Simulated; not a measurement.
The system is Co.

```
CELL_PARAMETERS angstrom
2.47200 0.00000 0.00000
-1.23600 2.14081 0.00000
0.00000 0.00000 4.02114
ATOMIC_POSITIONS crystal
Co 0.66667 0.33333 0.75000
Co 0.33333 0.66667 0.25000
```

Base run:

```yaml
Program: an electronic-structure code
Functional: PBE
Potentials_or_basis: all-electron LAPW, scalar-relativistic
Cutoff: 315 eV (chosen from the basis error)
Basis_error_allowed: 0.001 eV/atom
k_mesh: 12 × 12 × 7
Occupations: fermi-dirac, width 0.05 eV
Spin: collinear spin, ferromagnetic start
Starting_moments: "[2.0, 2.0] μB"
```

Its results: pressure 4.6 GPa; net moment 3.21 μB per cell; site moments Co +1.66 μB.

Question: After a change of settings the same cell gave: pressure -5.8 GPa; net moment 3.20 μB per cell; site moments Co +1.65 μB. Which change was it?
A. functional from PBE to LDA
B. functional from PBE to r2SCAN
C. functional from PBE to PBEsol

Answer: C.

PBEsol binds more tightly than PBE, so the same cell stands under less pressure.

Time and hardware: 4 timed runs behind this (inputs of 2 atoms) took 19 to 34 s of wall time each, on 2 threads of Arm Neoverse V2. The hosts were shared with other jobs. The program was a development build.
